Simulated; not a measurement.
Every step of a relaxation of RbAu

DFT, PBEsol, PAW with the program's default frozen-core files, scalar-relativistic; a Γ-centred 10×10×10 k mesh, Fermi–Dirac smearing of 0.05 eV, no spin polarisation. The run relaxes cell and atoms at a target pressure of 0 GPa.

Command: `dft run input.yaml --threads 1 --pin off --max-ram 2048MiB --backend cpu --events-out ev --progress --plain --runs-dir out` It took 15 s on 1 thread of Arm Neoverse V1, on a shared host, peak memory 0.36 GiB.

```yaml
crystal:
  lattice:
    - [4.098, 0.0, 0.0]
    - [0.0, 4.098, 0.0]
    - [0.0, 0.0, 4.098]
  atoms:
    - { symbol: Rb, position: [0.5, 0.5, 0.5] }
    - { symbol: Au, position: [0.0, 0.0, 0.0] }
kpoints:
  mp_grid: { grid: [10, 10, 10] }
scf:
  occupations: { method: fermi_dirac, width: 0.05 }
hamiltonian:
  xc: pbesol
  pseudopotentials: { kind: paw }
output:
  forces: true
  stress: true
relax:
  f_tol: 0.005
  max_steps: 50
  cell: {}
```

Each step lists its free energy a cell above the last geometry, the pressure, the cell vectors (Å), and Cartesian positions (Å) with forces (eV/Å).

The first step:

```
step 1  dF = 9.81 meV  P = -0.78 GPa
  cell 4.0980 0.0000 0.0000  0.0000 4.0980 0.0000  0.0000 0.0000 4.0980
  Rb 2.0490 2.0490 2.0490   0.0000 0.0000 0.0000
  Au 0.0000 0.0000 0.0000   0.0000 0.0000 0.0000
```

Spin–orbit coupling is left out, which matters for the heavy atoms. The PAW files were made under PBE.

Where does the relaxation end, and by which steps?

After 4 geometries, with conventional a, b, c = 4.023, 4.023, 4.023 Å, at 32.565 Å³/atom (-5.36 % against the start) in space group Pm-3m, with a shortest distance of 3.484 Å. The further steps:
```
step 2  dF = 4.20 meV  P = -0.53 GPa
  cell 4.0710 0.0000 0.0000  0.0000 4.0710 0.0000  0.0000 0.0000 4.0710
  Rb 2.0355 2.0355 2.0355   0.0000 0.0000 0.0000
  Au 0.0000 0.0000 0.0000   0.0000 0.0000 0.0000
step 3  dF = 0.05 meV  P = 0.08 GPa
  cell 4.0168 0.0000 0.0000  0.0000 4.0168 0.0000  0.0000 0.0000 4.0168
  Rb 2.0084 2.0084 2.0084   0.0000 0.0000 0.0000
  Au 0.0000 0.0000 0.0000   0.0000 0.0000 0.0000
step 4  dF = 0.00 meV  P = -0.01 GPa
  cell 4.0234 0.0000 0.0000  0.0000 4.0234 0.0000  0.0000 0.0000 4.0234
  Rb 2.0117 2.0117 2.0117   0.0000 0.0000 0.0000
  Au 0.0000 0.0000 0.0000   0.0000 0.0000 0.0000
step 5  dF = 0.29 meV  P = 0.00 GPa  (same geometry on a basis chosen anew; earlier energies don't compare to the last digit)
  cell 4.0234 0.0000 0.0000  0.0000 4.0234 0.0000  0.0000 0.0000 4.0234
  Rb 2.0117 2.0117 2.0117   0.0000 0.0000 0.0000
  Au 0.0000 0.0000 0.0000   0.0000 0.0000 0.0000
```
